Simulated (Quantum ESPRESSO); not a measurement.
The system is CO2.

```
CELL_PARAMETERS angstrom
5.62000 0.00000 0.00000
0.00000 5.62000 0.00000
0.00000 0.00000 5.62000
ATOMIC_POSITIONS crystal
O 0.16700 0.33300 0.66700
O 0.33300 0.66700 0.16700
O 0.66700 0.16700 0.33300
O 0.83300 0.83300 0.83300
O 0.83300 0.66700 0.33300
O 0.66700 0.33300 0.83300
O 0.33300 0.83300 0.66700
O 0.16700 0.16700 0.16700
C 0.00000 0.50000 0.50000
C 0.50000 0.50000 0.00000
C 0.50000 0.00000 0.50000
C 0.00000 0.00000 0.00000
```

| Quantity | Value |
| --- | --- |
| Program | Quantum ESPRESSO 7.5 |
| Task | single point |
| Functional | PBE |
| Potentials or basis | SSSP 1.3 efficiency PBE |
| Cutoff | 748 eV |
| Density cutoff | 5987 eV |
| k mesh | 5 × 5 × 5 |
| Occupations | fermi-dirac, width 0.05 eV |
| Spin | no spin polarisation |

On this cell: pressure -37.8 GPa; largest force 9.931 eV/Å; band gap on the k mesh 1.25 eV, direct.

The same run follows on a disturbed copy (atoms moved at random, drawn with an rms of 0.05 Å):

```
CELL_PARAMETERS angstrom
5.62000 0.00000 0.00000
0.00000 5.62000 0.00000
0.00000 0.00000 5.62000
ATOMIC_POSITIONS crystal
O 0.16753 0.33858 0.66667
O 0.33450 0.66465 0.16202
O 0.67420 0.16139 0.32051
O 0.82357 0.84008 0.83639
O 0.83401 0.66632 0.33741
O 0.65329 0.33213 0.84396
O 0.33571 0.82561 0.66571
O 0.16179 0.15551 0.16833
C 0.99634 0.49991 0.48908
C 0.50635 0.49275 0.00633
C 0.50999 0.99859 0.49342
C 0.99348 0.99654 0.00515
```

Q: What changes?

A: The energy moves by -116.9 meV/atom; pressure -37.7 GPa; largest force 10.998 eV/Å; band gap on the k mesh 1.27 eV, indirect (least direct gap 1.30 eV).

Forces on the atoms (eV/Å):
```
O   -5.632  5.200 -5.806
O    5.892 -5.903 -5.246
O   -5.678 -5.586  6.050
O    6.038  5.550  5.973
O    6.209 -6.429  5.805
O   -5.893  6.548  6.583
O    5.397  5.368 -5.338
O   -6.131 -5.737 -5.949
C   -0.497  1.146 -0.034
C   -0.024 -0.576 -1.358
C    0.149  0.206 -0.597
C    0.170  0.213 -0.084
```

Stress tensor (GPa, compression positive):
```
-38.16   0.64  -0.81
  0.64 -37.15  -0.36
 -0.81  -0.36 -37.91
```

Caveats: an odd mesh through Γ misses points on the zone boundary, where band edges often lie; the pressure on the cell as given is tens of GPa (some runs); forces of over 1 eV/Å show positions far from the minimum, so gaps and moduli don't describe the material at rest (some runs); the cell as given lies far from equilibrium (some runs).

Timing: of two timed runs behind this (PBE single point; inputs of 12 atoms), the shorter took 69 s of wall time and the longer 7.4 min, on one thread of Intel Xeon Platinum 8375C (Ice Lake). Launch command of the longer: `OMP_NUM_THREADS=1 pw.x -in pw.in > pw.out`. The hosts were shared with other jobs, which can slow a run.
